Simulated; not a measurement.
A run of the program is set up as follows.

File input.yaml:

```yaml
crystal:
  lattice:
    - [-2.0945033, 2.0945033, 4.94328244]
    - [2.0945033, -2.0945033, 4.94328244]
    - [2.0945033, 2.0945033, -4.94328244]
  atoms:
    - { symbol: Ir, position: [0.64711824, 0.64711824, 0.0] }
    - { symbol: Ca, position: [0.99997465, 0.99997465, 0.0] }
    - { symbol: Si, position: [0.75904259, 0.25904259, 0.5] }
    - { symbol: Si, position: [0.25904259, 0.75904259, 0.5] }
    - { symbol: Si, position: [0.40895194, 0.40895194, 0.0] }
hamiltonian:
  xc: revpbe
  pseudopotentials: { kind: paw }
kpoints:
  mp_grid: { grid: [7, 7, 7] }
  band_path:
    path:
      - [[0.0, 0.0, 0.0], [0.0, 0.0, 0.5], [-0.0897638047, 0.0897638047, 0.5], [-0.2948819023, 0.2948819023, 0.2948819023], [0.0, 0.0, 0.0], [0.5, 0.5, -0.5], [0.2948819023, 0.7051180977, -0.2948819023], [0.0, 0.5, 0.0], [0.25, 0.25, 0.25], [0.5, 0.5, -0.0897638047], [0.5, 0.5, -0.5]]
      - [[0.0, 0.0, 0.5], [0.25, 0.25, 0.25]]
    npoints: 14
scf:
  occupations: { method: fermi_dirac, width: 0.05 }
  n_extra_bands: 12
output:
  forces: true
  stress: true
  eigenvalues: true
  fatbands: true
  write_density: true
  write_potential: true
  elf: true
  volumetric_format: npy
```

Potentials or basis: built-in PAW.

The run is started by

```sh
$ dft run input.yaml --threads 2 --pin off --max-ram 5632MiB --backend cpu --events-out ev --progress --plain --runs-dir out
```

Estimate the pressure.

3.4 GPa.

Estimate the largest force.

0.124 eV/Å.

Levels at the corners of the path, in eV from the Fermi level:
```tsv
point	band 16	band 17	band 18	band 19	band 20	band 21	band 22	band 23	band 24	band 25
Γ	-2.55	-2.36	-1.16	-1.16	0.60	0.60	0.88	3.09	4.04	4.49
X	-3.20	-2.92	-2.03	-1.89	-1.60	2.51	4.02	4.04	4.37	4.86
Y	-3.41	-2.61	-1.92	-1.52	-1.18	2.40	3.86	4.11	4.19	4.32
S	-3.27	-1.84	-1.73	-1.03	0.52	1.28	2.71	3.40	3.65	4.04
Γ	-2.55	-2.36	-1.16	-1.16	0.60	0.60	0.88	3.09	4.04	4.49
Z	-2.45	-2.45	-1.52	-0.31	2.02	2.02	2.61	2.79	3.64	4.03
S1	-3.27	-1.84	-1.73	-1.03	0.52	1.28	2.71	3.40	3.65	4.04
N	-2.99	-2.77	-1.54	-0.76	0.03	0.80	2.63	3.02	3.11	4.35
P	-3.23	-2.83	-1.94	-1.94	-1.79	2.16	4.05	4.05	4.25	4.84
Y1	-3.41	-2.61	-1.92	-1.52	-1.18	2.40	3.86	4.11	4.19	4.32
Z	-2.45	-2.45	-1.52	-0.31	2.02	2.02	2.61	2.79	3.64	4.03
X	-3.20	-2.92	-2.03	-1.89	-1.60	2.51	4.02	4.04	4.37	4.86
P	-3.23	-2.83	-1.94	-1.94	-1.79	2.16	4.05	4.05	4.25	4.84
```

Caveat: spin-orbit coupling is left out, which moves the levels of the heavy elements; the PAW data sets come from PBE, with cores solved anew for the run's functional, which leaves a small shift of forces and pressure.

Run time: the revPBE band structure behind this (5 atoms in its input) needed 33 s of wall time on 2 threads of Arm Neoverse V1, with a peak memory of 0.52 GiB. The host was shared with other jobs. The program was a development build.
